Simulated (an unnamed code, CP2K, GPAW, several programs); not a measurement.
What each method gives for Li4NCl (R-3m)

Li4NCl (R-3m) from a database structure, relaxed with r2SCAN in the unnamed code, was computed with several methods. It is trigonal, R-3m (No. 166); a = 3.625 Å, c = 19.711 Å in the conventional setting, 12.46 Å³ an atom. Around Li lie 1 N at 1.90 Å and 3 Cl at 2.51 Å; around Li lie 3 N at 2.10 Å and 3 Li at 2.14 Å; around N lie 8 Li at 1.90–2.10 Å; around Cl lie 6 Li at 2.51 Å. (Simulation; spin polarisation is off.)

Space group R-3m:H (No. 166). a = 3.625 Å, b = 3.625 Å, c = 19.711 Å, α = 90.00°, β = 90.00°, γ = 120.00°
```json
{"atom": "Li", "site": "6c", "symmetry": "3m", "x": "0.0000", "y": "0.0000", "z": "0.9034"}
{"atom": "Li", "site": "6c", "symmetry": "3m", "x": "0.6667", "y": "0.3333", "z": "0.9891"}
{"atom": "N", "site": "3a", "symmetry": "-3m", "x": "0.0000", "y": "0.0000", "z": "0.0000"}
{"atom": "Cl", "site": "3b", "symmetry": "-3m", "x": "0.6667", "y": "0.3333", "z": "0.8333"}
```

Gaps and times are for a single point on this cell; volume and bulk modulus come from each method's own relaxation or energy curve at fixed shape, which is too stiff where a cell has free coordinates or axes. Times are rough, from shared hosts (Arm Neoverse V1), and each method has its own mesh and cell size. A double dagger marks a value from a curve with shape and coordinates held. Gaps from k meshes are read at a limited set of points (mesh, symmetry points, PBE's band edges), so each method's own least gap may be somewhat smaller. Minimal bases can be far off for gaps. GLLB-SC's gap includes the derivative discontinuity. d marks a direct gap, i an indirect one (no mark: not told apart), a dash a value that wasn't computed or didn't pass its checks.

```
                          method              kind  gap (eV)  own volume (Å³/atom)  bulk modulus (GPa)  atoms computed  processor time
light PBE (260 eV, its own mesh)  light plane-wave    1.83 i                     –                   –               6           1.2 s
                             PBE         semilocal    1.84 i                 12.73                 44‡               6           5.8 s
                          r2SCAN         semilocal    2.27 i                 12.46                 48‡               6            14 s
                  GLLB-SC (GPAW)   model potential      4.11                     –                   –               6               –
                  PBE/SZV (CP2K)       small basis    0.30 d                     –                   –               6               –
                 PBE/DZVP (CP2K)       small basis    1.97 d                12.94‡                 44‡               6               –
```

Against r2SCAN (2.27 eV) the nearest gap at the points sampled is that of PBE/DZVP (CP2K) (-0.30 eV) and the farthest that of PBE/SZV (CP2K) (-1.96 eV). r2SCAN is only a yardstick of convenience: semilocal gaps usually lie below measured ones, which GLLB-SC and hybrids aim to mend.

Volumes against r2SCAN's: PBE +2.1 %.
